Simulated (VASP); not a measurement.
# Elastic tensor from stress against strain: assorted systems

r2SCAN, elastic tensor from stress against strain, VASP 6.6.1. Geometry: relaxed with this functional; Strain step: 0.005. Cutoff, mesh and other numerical settings are chosen for each system.

| System | Space group | k mesh | Bulk modulus (GPa) | Shear modulus (GPa) | Lowest eigenvalue of the elastic tensor (GPa) |
|---|---|---|---|---|---|
| MgO | Fm-3m | 16 × 16 × 16 | 171.5 | 138.7 | 159.3 |
| HfO₂ | Fm-3m | 14 × 14 × 14 | 278.6 | 126.5 | 75.8 |
| Si | Fd-3m | 12 × 12 × 12 | 95.6 | 69.3 | 82.5 |
| MgS | Fm-3m | 14 × 14 × 14 | 81.0 | 58.2 | 60.9 |
| CdS | P6_3mc | 6 × 6 × 4 | 60.3 | 17.4 | 15.0 |
| PbS | Fm-3m | 12 × 12 × 12 | 58.1 | 32.3 | 20.6 |
| Ge | Fd-3m | 12 × 12 × 12 | 71.5 | 54.2 | 65.0 |

Limits: the cell was relaxed beforehand at a higher cutoff and on a dense mesh; whether these settings would do for relaxing it wasn't tried.

## Input for HfO₂ (Fm-3m)

INCAR:
```
PREC = Accurate ; ENCUT = 720
EDIFF = 1E-8 ; ISMEAR = 0
SIGMA = 0.02 ; LREAL = False
LASPH = True ; ALGO = Normal
NELM = 120 ; LWAVE = False
LCHARG = False ; METAGGA = R2SCAN
LMIXTAU = True ; ISIF = 2
KPAR = 4 ; IBRION = 2
NSW = 30 ; EDIFFG = -0.002
```

KPOINTS:
```
Automatic mesh
0
Gamma
  14 14 14
  0 0 0
```

POSCAR.step1:
```
HfO2
 1.0000000000000000
     0.0000000000000000    2.5161049422821282    2.5161049422821282
     2.5035244175707176    0.0000000000000000    2.5161049422821282
     2.5035244175707176    2.5161049422821282    0.0000000000000000
 Hf  O
   1   2
Direct
  0.0000000000000000  0.0000000000000000  0.0000000000000000
  0.7500000000000001  0.7499999999999999  0.7499999999999999
  0.2500000000000000  0.2500000000000000  0.2500000000000000
```

POSCAR.step2:
```
HfO2
 1.0000000000000000
     0.0000000000000000    2.5161049422821282    2.5161049422821282
     2.5286854669935388    0.0000000000000000    2.5161049422821282
     2.5286854669935388    2.5161049422821282    0.0000000000000000
 Hf  O
   1   2
Direct
  0.0000000000000000  0.0000000000000000 -0.0000000000000000
  0.7500000000000000  0.7499999999999999  0.7500000000000000
  0.2500000000000000  0.2500000000000000  0.2500000000000000
```

POSCAR.step3:
```
HfO2
 1.0000000000000000
     0.0000000000000000    2.5098146799264227    2.5098146799264227
     2.5161049422821282   -0.0062902623557053    2.5161049422821282
     2.5161049422821282    2.5161049422821282   -0.0062902623557053
 Hf  O
   1   2
Direct
  0.0000000000000000  0.0000000000000000  0.0000000000000000
  0.7500000000000000  0.7500000000000000  0.7500000000000001
  0.2500000000000000  0.2500000000000000  0.2500000000000000
```

POSCAR.step4:
```
HfO2
 1.0000000000000000
     0.0000000000000000    2.5223952046378337    2.5223952046378337
     2.5161049422821282    0.0062902623557053    2.5161049422821282
     2.5161049422821282    2.5161049422821282    0.0062902623557053
 Hf  O
   1   2
Direct
  0.0000000000000000  0.0000000000000000 -0.0000000000000000
  0.7500000000000002  0.7500000000000002  0.7499999999999998
  0.2500000000000001  0.2500000000000001  0.2499999999999999
```

Commands (each step's output is kept before the next begins):
```
cat potpaw_PBE.64/Hf_pv/POTCAR potpaw_PBE.64/O/POTCAR > POTCAR
cp POSCAR.step1 POSCAR
mpirun -np 4 vasp_std > vasp.out
rm WAVECAR CHG
cp POSCAR.step2 POSCAR
mpirun -np 4 vasp_std > vasp.out
rm WAVECAR CHG
cp POSCAR.step3 POSCAR
mpirun -np 4 vasp_std > vasp.out
rm WAVECAR CHG
cp POSCAR.step4 POSCAR
mpirun -np 4 vasp_std > vasp.out
```

Cost: 7 timed runs behind this (inputs of 2 to 4 atoms) needed 6.5 to 24 min of wall time each (median 10 min), on 4 MPI ranks of various AMD EPYC and Intel Xeon processors. The hosts were shared with other jobs.
